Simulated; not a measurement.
# LiBr: one crystal by all-electron and frozen-core methods

Does the method matter for LiBr? The same cell, functional and mesh are run with full-potential LAPW, PAW on the default files and all-electron PAW on datasets made for the crystal.

Computed with an electronic-structure code (DFT r²SCAN, scalar-relativistic, unless a step's input says otherwise).

### Step 1. The starting structure

The structure is cubic, space group Fm-3m (No. 225). The conventional cell has a = 5.445 Å, b = 5.445 Å, c = 5.445 Å, α = 90.00°, β = 90.00°, γ = 90.00°. Li (site symmetry m-3m) has 6 Br at 2.72 Å as nearest neighbours. Br (site symmetry m-3m) has 6 Li at 2.72 Å as nearest neighbours.

Structure file:

```xyz
2
Lattice="0.0000 2.7227 2.7227 2.7227 0.0000 2.7227 2.7227 2.7227 0.0000" Properties=species:S:1:pos:R:3 pbc="T T T"
Li    0.0000    0.0000    0.0000
Br    2.7227    2.7227    2.7227
```

Structure from a Materials Project entry, not relaxed further.

Atoms are numbered in the order of the input: Li1, Br2.

### Step 2. Full-potential LAPW

Contents of input.yaml:

```yaml
crystal:
  lattice:
    - [0.0, 2.7226905798, 2.7226905798]
    - [2.7226905798, 0.0, 2.7226905798]
    - [2.7226905798, 2.7226905798, 0.0]
  atoms:
    - { symbol: Li, position: [0.0, 0.0, 0.0] }
    - { symbol: Br, position: [0.5, 0.5, 0.5] }
kpoints:
  mp_grid: { grid: [10, 10, 10] }
  band_path:
    path:
      - [0.0, 0.0, 0.0]
      - [0.5, 0.0, 0.5]
      - [0.625, 0.25, 0.625]
      - [0.375, 0.375, 0.75]
      - [0.0, 0.0, 0.0]
      - [0.5, 0.5, 0.5]
      - [0.5, 0.25, 0.75]
      - [0.5, 0.0, 0.5]
    npoints: 14
scf:
  occupations: { method: fermi_dirac, width: 0.03 }
hamiltonian:
  xc: r2scan
  pseudopotentials: { kind: all_electron, lapw: { basis_error: 0.0005 } }
output:
  forces: true
  stress: true
  eigenvalues: true
  fatbands: true
  populations: true
  dos: { projected: true, de: 0.2, e_range: [-14, 8] }
```

Started as:

```
$ dft run input.yaml --threads 1 --pin off --max-ram 2048MiB --backend cpu --events-out ev --progress --plain --runs-dir out
```

### Step 3. PAW on the default files

input.yaml: that of step 2 with these lines changed.

```diff
@@ -25,3 +25,3 @@
   xc: r2scan
-  pseudopotentials: { kind: all_electron, lapw: { basis_error: 0.0005 } }
+  pseudopotentials: { kind: paw }
 output:
@@ -30,4 +30,9 @@
   eigenvalues: true
-  fatbands: true
+  efg: { contact_densities: true }
   populations: true
+  bader: true
   dos: { projected: true, de: 0.2, e_range: [-14, 8] }
+  write_density: true
+  write_potential: true
+  elf: true
+  volumetric_format: npy
```

### Step 4. All-electron PAW on datasets made for the crystal

input.yaml: that of step 3 with these lines changed.

```diff
@@ -20,3 +20,3 @@
       - [0.5, 0.0, 0.5]
-    npoints: 14
+    npoints: 8
 scf:
@@ -25,3 +25,3 @@
   xc: r2scan
-  pseudopotentials: { kind: paw }
+  pseudopotentials: { kind: all_electron, datasets: crystal }
 output:
@@ -31,8 +31 @@
   efg: { contact_densities: true }
-  populations: true
-  bader: true
-  dos: { projected: true, de: 0.2, e_range: [-14, 8] }
-  write_density: true
-  write_potential: true
-  elf: true
-  volumetric_format: npy
```

(Steps that only read results are left out.)

What does the calculation give? Wanted: pressure; gap; Bader charges; highest ELF.

The runs gave:

| quantity | value |
| --- | --- |
| pressure | LAPW 0.54, PAW 0.55, crystal datasets 0.54 GPa |
| gap (LAPW) | 5.97 eV, direct at Γ |
| Bader charges (PAW) | Li1 +0.91, Br2 -0.91 e |
| highest ELF (PAW) | 0.89, 0.97 Å from Br |

At this geometry the cell is under compression of 0.5 GPa, so it would expand if let go. A gap opens: 5.97 eV, direct at Γ. It is the Kohn-Sham gap of a semilocal functional, which mostly lies below the gap found in experiment. The top eV of the valence band is mostly Br 4p (99 % of the projected weight). The projection holds only the free atom's occupied shells (Li 2s, Br 4s, Br 4p in this range). In pressure, PAW differs from LAPW by +0.02 GPa and less than 0.01 eV in the gap.

Run times: 3 timed runs behind this (inputs of 2 atoms) needed 6.7 to 13 s of wall time each, on one thread of Arm Neoverse V2. The hosts were shared, so the times are rough. The program was a development build.
